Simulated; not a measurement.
# CuCl: response to strain, part 2 of 2

CuCl is deformed so: zz strain of +2 %. What stress and forces result, by LAPW, PAW and all-electron datasets made for the crystal?

DFT PBE; a database cell (COD). «Crystal datasets» are all-electron PAW datasets made for this crystal. The steps go on from the part before.

**5. All-electron PAW on datasets made for the crystal**

input.yaml

```yaml
crystal:
  lattice:
    - [3.9100002906, 0.0, 0.0]
    - [-1.9550001453, 3.3861595805, 0.0]
    - [0.0, 0.0, 6.5484]
  atoms:
    - { symbol: Cu, position: [0.3333333333, 0.6666666667, 0.0] }
    - { symbol: Cu, position: [0.6666666667, 0.3333333333, 0.5] }
    - { symbol: Cl, position: [0.3333333333, 0.6666666667, 0.385] }
    - { symbol: Cl, position: [0.6666666667, 0.3333333333, 0.885] }
kpoints:
  mp_grid: { grid: [12, 12, 7] }
scf:
  occupations: { method: fermi_dirac, width: 0.03 }
hamiltonian:
  xc: pbe
  pseudopotentials: { kind: all_electron, datasets: crystal }
output:
  forces: true
  stress: true
  eigenvalues: true
  efg: { contact_densities: true }
```

The run is started by

```sh
dft run input.yaml --threads 1 --pin off --max-ram 6144MiB --backend cpu --events-out ev --progress --plain --runs-dir out
```

Output:

```text
hamiltonian.pseudopotentials.datasets: crystal makes datasets for this crystal and solves the spheres of its atoms anew in each pass: cutoff 280.0 eV, the density's 1120.0 eV; for an error of 0.50 meV an atom under PBE, 2.0 meV for the cell; an energy difference from a run of another recipe may be off by several times the error for the cell, under r2SCAN by more, where some 0.1 meV an atom stays at smaller errors; Cl in spheres of 1.106 Å, 7 of its electrons in bands; Cu in spheres of 1.270 Å, 11 of its electrons in bands, 8 on its site; only band paths and densities of states list, in semicore columns, the levels of the semicore shells that are solved separately: 3s of Cu, 3p of Cu
Engine: dft
Pseudopotentials: kind: all_electron
Pseudopotential: Cu, paw, valence charge 19, recommended cutoff 280 eV (normal), Koelling and Harmon's equation, gaussian nucleus
Pseudopotential: Cl, paw, valence charge 7, recommended cutoff 280 eV (normal), Koelling and Harmon's equation, gaussian nucleus
Functional definition: PBE
  parameter kappa = 0.804
  parameter beta = 0.06672455060314922
  exchange = pbe_x(kappa = kappa, mu = beta*pi^2/3)
  correlation = pbe_c(beta = beta)
Crystal: 4 atoms, lattice volume = 86.700 Å³
Basis set: ecut = 280 eV, 929 PW (Γ), exchange–correlation on 48×48×72 points (8 copies of the dense FFT grid, shifted against one another)
Bands: 22, of which v1, the nominal top of the filled ones, is band 18 counted from 1 (17 counted from 0)
Symmetry: 12 space group operations
Space group: P63mc (ITA 186), of the structure as read, at distance tolerance 4.4e-5 Å
k-points: 76 of 1008 (time reversal used)
Non-local potential: Cu, projectors of the file, l = 0: 1, l = 1: 1, l = 2: 2
Non-local potential: Cl, projectors of the file, l = 0: 1, l = 1: 1, l = 2: 2
PAW form: soft (Blöchl's): semilocal exchange-correlation on the pseudo side does not see the compensation charge
PAW one-centre angular grid: Cu, 590 points (default); XC on its mesh's 1899 points in the sphere
PAW one-centre angular grid: Cl, 110 points (default); XC on its mesh's 1909 points in the sphere
Initial density: superposition of atomic densities (neutral atoms: chi_scale 0, normalization atom)
Initial wavefunctions: pseudopotential atomic-orbital guess
Functional: x = pbe(κ = 0.804, μ = 0.2195149727645171), c = pbe(β = 0.06672455060314922)
iter 1 solved again at ethr=4.17e-3 eV; its pass at ethr=1.00e-1 eV (dr2=1.50e0 eV) is discarded
SCF iter   1: F=—  HF=-115186.410400 eV  |F-HF|=—  |Δ(HF+E_count)|=         —  Δρ=3.40e-2  dr2=1.41e0  ethr=4.17e-3  ⟨swp⟩=3.9  Hψ=8886  notcnv=0
preconditioner: auto → Resta (q_TF=auto, 2.357 Å⁻¹)  ε∞=9.8  [insulator: Δε(μ)=0.119 eV  Ē_g=8.082 eV  σ=0.030 eV  W_gap=0.51  n_scr=22 (ndim 8)  ℏωp=23.9 eV  f_vac=0.043  D(μ)=0.18/eV (n_scr^D=0)  ε∞_Penn≈9.8]
SCF iter   2: F=—  HF=-115186.215295 eV  |F-HF|=—  |Δ(HF+E_count)|=   1.95e-1  Δρ=1.58e-2  dr2=1.70e-1  ethr=3.92e-3  ⟨swp⟩=3.2  Hψ=4412  notcnv=0  defer=2
SCF iter   3: F=—  HF=-115186.113875 eV  |F-HF|=—  |Δ(HF+E_count)|=   1.01e-1  Δρ=1.37e-2  dr2=1.97e-1  ethr=4.73e-4  ⟨swp⟩=4.1  Hψ=4769  notcnv=0  defer=4
iter 4 solved again at ethr=4.27e-5 eV; its pass at ethr=4.73e-4 eV (dr2=1.54e-2 eV) is discarded
SCF iter   4: F=—  HF=-115186.073369 eV  |F-HF|=—  |Δ(HF+E_count)|=   4.05e-2  Δρ=4.16e-3  dr2=1.52e-2  ethr=4.27e-5  ⟨swp⟩=2.1  Hψ=7832  notcnv=0  defer=9
SCF iter   5: F=—  HF=-115186.075433 eV  |F-HF|=—  |Δ(HF+E_count)|=   2.06e-3  Δρ=2.71e-3  dr2=5.48e-3  ethr=4.22e-5  ⟨swp⟩=3.1  Hψ=3598  notcnv=0  defer=4
SCF iter   6: F=—  HF=-115186.078339 eV  |F-HF|=—  |Δ(HF+E_count)|=   2.91e-3  Δρ=1.23e-3  dr2=1.49e-3  ethr=1.52e-5  ⟨swp⟩=2.4  Hψ=3382  notcnv=0  defer=7
SCF iter   7: F=—  HF=-115186.078739 eV  |F-HF|=—  |Δ(HF+E_count)|=   4.00e-4  Δρ=2.10e-4  dr2=7.62e-5  ethr=4.14e-6  ⟨swp⟩=3.1  Hψ=4180  notcnv=0  defer=3
SCF iter   8: F=—  HF=-115186.078862 eV  |F-HF|=—  |Δ(HF+E_count)|=   1.23e-4  Δρ=1.66e-4  dr2=2.26e-5  ethr=2.12e-7  ⟨swp⟩=3.0  Hψ=4044  notcnv=0  defer=1
SCF iter   9: F=—  HF=-115186.078904 eV  |F-HF|=—  |Δ(HF+E_count)|=   4.20e-5  Δρ=5.16e-5  dr2=2.15e-6  ethr=6.27e-8  ⟨swp⟩=3.1  Hψ=3741  notcnv=0  defer=3
SCF iter  10: F=—  HF=-115186.078906 eV  |F-HF|=—  |Δ(HF+E_count)|=   2.26e-6  Δρ=1.18e-5  dr2=1.65e-7  ethr=5.97e-9  ⟨swp⟩=3.8  Hψ=4395  notcnv=0  defer=1
SCF iter  11: F=-115186.078906 eV  HF=-115186.078906 eV  |F-HF|=9.53e-9  |Δ(HF+E_count)|=   2.74e-7  Δρ=4.91e-6  dr2=2.34e-8  ethr=4.58e-10  ⟨swp⟩=3.0  Hψ=3814  notcnv=0  defer=1
SCF 1 converged in 11 iterations: F = -115186.078906 eV  dr2 = 2.34e-8
  Residual-converged pass: ⟨swp⟩=4.0  Hψ=4608  notcnv=0  max |occ|·‖R‖ = 6.7e-6 eV (tolerance 6.7e-6 eV)  dr2=2.30e-8  dr2_onsite=2.43e-8  max |Δocc| = 2.2e-11
SCF converged after 11 iterations
Free energy (F): -115186.078906 eV
Harris-Foulkes:  -115186.078906 eV  (|F-HF|=9.53e-9)
Internal energy: -115186.078903 eV  (E = F + TS)
E sigma→0 (E₀):  -115186.078904 eV
Entropy (-TS):   -0.000003 eV (-0.001 meV/atom)
Past the cutoff: the bands carry plane waves up to 1.75 times it, of which those up to 1.5 times it add -0.000301 eV an atom, each by itself; the spheres take 0.000341 eV an atom off the energy for waves past 1.75 times it
By the cutoff:   a pressure is off by up to 0.008 GPa (1.2 times the spheres' own share and the shells' term, over an atom's volume, and 0.004 GPa: a bound that held against runs at twice the plane waves)
Past the cutoffs: a stress includes 0.0029 GPa for waves and charges beyond them, in addition to the slope of what the spheres take
In the spheres:  the bands' charges fall short by 8.0e-8 e at most (sound up to 1e-3), those of shells solved beside the bands by 4.8e-8 e (sound up to 5e-4)
Fermi energy:    6.827781 eV
--- Per-component energies (eV) ---
  The terms above E_closure are by the made datasets' own strengths, without shells solved beside the bands.
--- Forces (eV/Å), atoms counted from 1 ---
  atom   1  Cu     0.00000000     0.00000000     0.02697035
  atom   2  Cu     0.00000000    -0.00000000     0.02697035
  atom   3  Cl    -0.00000000    -0.00000000    -0.02694753
  atom   4  Cl    -0.00000000     0.00000000    -0.02694753
  max |Σ_I F_I| component: 4.56e-5 eV/Å
--- Stress (GPa, compression-positive) ---
       -2.591995       0.000000      -0.000000
        0.000000      -2.591995      -0.000000
       -0.000000      -0.000000      -3.647013
  P = ⅓ Tr σ = -2.9437 GPa (-29.437 kbar)
  It holds what live shells' own plane waves past their cutoff add
--- PAW observables at the nuclei: V_zz in 10²¹ V/m², potentials from the cell's mean, atoms counted from 1 ---
  atom   1  Cu V_zz =    +1.315282   η = 0.0000   by run symmetry: allowed
            electrostatic potential = -3753.163654 V   contact ρ = 147604.694113 e/Å³
  atom   2  Cu V_zz =    +1.315282   η = 0.0000   by run symmetry: allowed
            electrostatic potential = -3753.163654 V   contact ρ = 147604.694113 e/Å³
  atom   3  Cl V_zz =    -1.030750   η = 0.0000   by run symmetry: allowed
            electrostatic potential = -1773.592713 V   contact ρ = 24119.980324 e/Å³
  atom   4  Cl V_zz =    -1.030750   η = 0.0000   by run symmetry: allowed
            electrostatic potential = -1773.592713 V   contact ρ = 24119.980324 e/Å³
--- Band table (eV; the first three rows and the last of 76) ---
  k-point 0: bands = ["-10.0739", "-9.7497", "0.5120", "1.8687", "1.8687", "1.9137", "1.9137", "2.0944", "5.2364", "5.2364", "5.3936", "5.3936", "5.4664", "6.2013", "6.2013", "6.3350", "6.5855", "6.5855", "7.0015", "9.1225"]
  k-point 1: bands = ["-10.0587", "-9.7667", "0.5737", "1.8705", "1.8705", "1.9110", "1.9110", "1.9879", "5.2458", "5.2458", "5.3880", "5.3880", "5.5040", "6.2178", "6.2178", "6.2368", "6.5646", "6.5646", "7.2340", "9.1007"]
  k-point 2: bands = ["-10.0156", "-9.8136", "0.7523", "1.7144", "1.8758", "1.8758", "1.9038", "1.9038", "5.2716", "5.2716", "5.3709", "5.3709", "5.6076", "6.0766", "6.2659", "6.2659", "6.5067", "6.5067", "7.7334", "9.0027"]
  k-point 75: bands = ["-9.6249", "-9.6249", "0.6827", "0.6827", "1.2035", "1.2864", "2.0412", "2.0412", "5.1358", "5.1657", "5.3754", "5.3754", "5.5659", "5.5659", "5.5706", "5.6015", "5.8548", "5.8548", "10.6627", "10.6627"]
```

It took 24 s on 1 thread of Intel Xeon 6975P-C (Granite Rapids), shared host; peak memory 0.94 GiB.

Read from it: pressure -2.94 GPa; gap on the k mesh 0.42 eV; largest force 0.027 eV/Å; Vzz Cu1 1.32 (η = 0.00), Cl3 -1.03 (η = 0.00) (10²¹ V/m²).

**6. Side by side**

Stress (GPa, compression positive):

```tsv
method	xx	yy	zz	yz	xz	xy
LAPW	-2.59	-2.59	-3.64	0.00	0.00	0.00
PAW	-2.62	-2.62	-3.67	0.00	0.00	0.00
crystal datasets	-2.59	-2.59	-3.65	0.00	0.00	0.00
```

Forces (eV/Å):

```tsv
atom	LAPW x	LAPW y	LAPW z	PAW x	PAW y	PAW z	crystal datasets x	crystal datasets y	crystal datasets z
Cu1	0.000	0.000	0.027	0.000	0.000	0.026	0.000	0.000	0.027
Cu2	0.000	0.000	0.027	0.000	0.000	0.026	0.000	0.000	0.027
Cl3	0.000	0.000	-0.027	0.000	0.000	-0.026	0.000	0.000	-0.027
Cl4	0.000	0.000	-0.027	0.000	0.000	-0.026	0.000	0.000	-0.027
```

| method | pressure (GPa) | gap on the k mesh (eV) | largest force (eV/Å) | Vzz Cu1 (10²¹ V/m²) | Vzz Cl3 (10²¹ V/m²) | SCF cycles, all passes |
| --- | --- | --- | --- | --- | --- | --- |
| LAPW | -2.94 | 0.42 | 0.027 | – | – | 10 |
| PAW | -2.97 | 0.42 | 0.026 | 1.34 | -1.03 | 7 |
| crystal datasets | -2.94 | 0.42 | 0.027 | 1.32 | -1.03 | 11 |

**7. Results**

What follows sums up all 2 parts.

```
                                 quantity                                              value
                                 pressure  LAPW -2.94, PAW -2.97, crystal datasets -2.94 GPa
largest shear or deviatoric stress (LAPW)                                           0.70 GPa
```

**Reading.** The largest part of the stress beyond the pressure is 0.70 GPa in size, in the zz component; the atoms are carried along and not relaxed. No run of the undeformed cell stands beside it, so the pressure holds what the given cell had before the change. PAW: stress within 0.03 GPa of LAPW, forces within 1 meV/Å. Crystal datasets: stress within 0.01 GPa of LAPW, forces within 1 meV/Å.
